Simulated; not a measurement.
**BaFeO2F: pressure against volume**

BaFeO2F, P4/mmm, a = 4.051 Å, c = 4.216 Å. The structure is a Materials Project entry; whether it is the stable form wasn't checked. The program: PBE+U, PAW, 420 eV, Γ-centred 10×10×8 mesh on 5 atoms, Gaussian smearing 0.01 eV; U_eff Fe 5.30 eV; collinear spin, largest moment 4.0 μB. Shape and atoms are relaxed at each volume; pressure is positive in compression.

```
V (Å³/atom) P (GPa)
     12.175    19.60
     12.590    13.63
     13.006     8.31
     13.421     3.81
     13.836    -0.01
     14.251    -3.23
     14.666    -5.93
     15.219        ?
```

Take V0 = 13.836 Å³/atom, count pressures from its P0 = -0.01 GPa, fit the third-order Birch–Murnaghan form to the other rows, and predict the missing pressure.

With the Eulerian strain f = ½[(V0/V)^(2/3) − 1] and y = (P − P0)/[3f(1 + 2f)^(5/2)], the form is the line y = B0 + 1.5 B0 (B0′ − 4) f. Rows (f, y): 0.04450, 118.7; 0.03247, 119.6; 0.02105, 118.8; 0.01025, 118.1; -0.00975, 115.6; -0.01905, 114.2. Means f = 0.01324, y = 117.50; Σ(Δf)² = 0.002988, ΣΔfΔy = 0.2365; the slope is their ratio. y = 116.5 + 79.14 f GPa, so B0 = 116.5 GPa and B0′ = 4 + 2 × (79.14)/(3 × 116.5) = 4.45. At V = 15.219, f = -0.03077, y = 114.06 and P = -8.99 GPa. The run gave -8.86 GPa, so the fit is 0.13 GPa too low, within twice the rms miss on the fitted rows (0.10 GPa). The form still works here, 22 % of the fitted range beyond its end.

The state reached may not be the lowest one. The cell holds one magnetic atom, so it can only be ferromagnetic; an antiferromagnetic order may lie lower. Where the gap has closed, the smearing of 0.02 eV or less is narrow for a metal on this mesh.

Cost: 8 runs of about 21 core-minutes in all, on Arm Neoverse V2 (shared hosts).